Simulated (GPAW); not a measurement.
Set up this calculation in GPAW 26.7.0, as an ASE script.

```
Task                : relaxation of cell and atoms
Functional          : RPBE
Dispersion          : D4
Potentials or basis : the program's PAW data sets (release 1.2.1) made for this functional
Cutoff              : 800 eV
Basis               : pw
k mesh              : 10 × 10 × 10
Occupations         : fermi-dirac, width 0.05 eV
Spin                : no spin polarisation
Maxiter             : 150
Optimizer           : BFGS
Fmax                : 0.05 eV/Å
Max steps           : 100
Convergence         : density=1e-05 forces=0.0001
```

The structure of ZrN lies in POSCAR:

```
ZrN
1.0
    0.0000000000      2.3000000000      2.3000000000
    2.3000000000      0.0000000000      2.3000000000
    2.3000000000      2.3000000000      0.0000000000
Zr N
1 1
Direct
    0.5000000000      0.5000000000      0.5000000000
    0.0000000000      0.0000000000      0.0000000000
```

One way to write it, as run:

run.py

```python
from ase.calculators.mixing import SumCalculator
from ase.filters import FrechetCellFilter
from ase.io import read, write
from ase.optimize import BFGS
from dftd4.ase import DFTD4
from gpaw import GPAW, PW

atoms = read('POSCAR')

calc = GPAW(mode=PW(800),
            xc='RPBE',
            kpts={'size': (10, 10, 10), 'gamma': True},
            occupations={'name': 'fermi-dirac', 'width': 0.05},
            nbands=19,
            convergence={'density': 1e-05, 'forces': 0.0001},
            maxiter=150,
            txt='gpaw.txt')
atoms.calc = SumCalculator([calc, DFTD4(method='rpbe')])
opt = BFGS(FrechetCellFilter(atoms), trajectory='relax.traj', logfile='-')
done = opt.run(fmax=0.05, steps=100)
calc.write('gs.gpw')
write('result.traj', atoms)
print('Converged:', done)
print('Cell:', atoms.cell.cellpar().round(4))
print('Volume:', round(atoms.get_volume(), 4))
print(atoms.get_scaled_positions().round(5))
```

Potentials or basis: the program's PAW data sets (release 1.2.1) made for this functional, pw.

Launch:

```sh
$ OMP_NUM_THREADS=1 python run.py
```

Results of the run:

```yaml
Relaxed_volume: 11.76 Å³/atom
Relaxed_cell: a = 3.216 Å, b = 3.216 Å, c = 3.216 Å, α = 60.00°, β = 60.00°, γ = 60.00°
Space_group_after_relaxing_to_0.05_Å: Fm-3m (No. 225)
Energy_gained_by_relaxing: 8.6 meV/atom
Ionic_steps: 3
Pressure_after_relaxing: 0.2 GPa
Band_gap_on_the_k_mesh: none (metal or under the smearing width)
Dispersion_energy_per_atom: -0.569 eV
```

Caveat: the real-space grid changes only in steps as the cell moves; pairwise dispersion overbinds metals, which lowers pressure and volume.

Wall time 2.1 min on 1 thread of Arm Neoverse V2, on a shared host, peak memory 0.27 GiB.
